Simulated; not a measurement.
# How FeN stores the work of compression

All numbers below come from an electronic-structure code, DFT PBE, scalar-relativistic, plane waves, PAW. Settings: 420 eV cutoff, 18×18×18 k-mesh, Gaussian smearing of 0.10 eV, no spin polarisation.

Starting point, cell and atoms relaxed:

```
CELL_PARAMETERS angstrom
0.00000 2.11164 2.11164
2.11164 0.00000 2.11164
2.11164 2.11164 0.00000
ATOMIC_POSITIONS crystal
Fe 0.00000 0.00000 0.00000
N 0.75000 0.75000 0.75000
```

Cell and atoms were relaxed at each target pressure within the start's symmetry (F-43m), at zero temperature; other phases can be more stable under pressure. H = E + PV with P the target; E is the free energy at the smearing used, whose derivative the pressure is, per atom and counted from zero pressure. Spin polarisation was left out, and a magnetic state may lie lower.

A cell with an odd number of electrons and no spin polarisation is a metal by construction and may be lower with spin.

```csv
P (GPa),V (Å³/atom),E − E0 (meV),H − H0 (meV)
0,9.416,0.0,0.0
2,9.347,0.4,117.1
5,9.249,2.6,291.2
10,9.097,9.7,577.5
20,8.831,34.5,1136.8
40,8.393,115.3,2210.8
```

Task: Thermodynamics gives dH/dP = V along a relaxed path. Integrate V over P by the trapezoid rule and compare with the computed enthalpies.

Result: With 1 eV/Å³ = 160.22 GPa, each step adds the mean volume times ΔP / 160.22:
| P (GPa) | ∫V dP (meV) | H − H0 (meV) | difference (meV) |
| --- | --- | --- | --- |
| 2 | 117.1 | 117.1 | 0.0 |
| 5 | 291.2 | 291.2 | 0.0 |
| 10 | 577.5 | 577.5 | 0.0 |
| 20 | 1137.0 | 1136.8 | 0.1 |
| 40 | 2212.0 | 2210.8 | 1.2 |

V(P) curves upward, so the trapezoid rule runs high; integrating a smooth curve through the same points puts that excess at about 1.3 meV at 40 GPa, against the 1.2 meV found.

Task: At 40 GPa, how much of the enthalpy change is stored energy and how much is the PV term?

Result: E rises by 115 meV/atom and PV is 40 × 8.393 / 160.22 = 2095 meV/atom, so PV makes 95 % of ΔH. So between rival structures at high pressure a small difference in volume can outweigh the difference in energy: 1 % of this volume is worth 21.0 meV/atom at this pressure.

Task: What bulk modulus do the lowest pressures give?

Result: From the pressures that the runs reached, -2.04 GPa (9.488 Å³) and 2.00 GPa (9.347 Å³), B = −ΔP/Δln V = 4.04 / 0.0149 = 271 GPa, a mean over that range.

Cost: 7 of the runs behind this (inputs of 2 atoms) took 6.1 to 28 s of wall time each (median 17 s), on one thread of Arm Neoverse V1 (where recorded). For example: PBE cell relaxation, 28 s. Launch command of the longest: `dft run input.yaml --threads 1 --pin off --max-ram 2560MiB --backend cpu --events-out ev --progress --plain --runs-dir out`. Some hosts were shared with other jobs. The program was a development build.
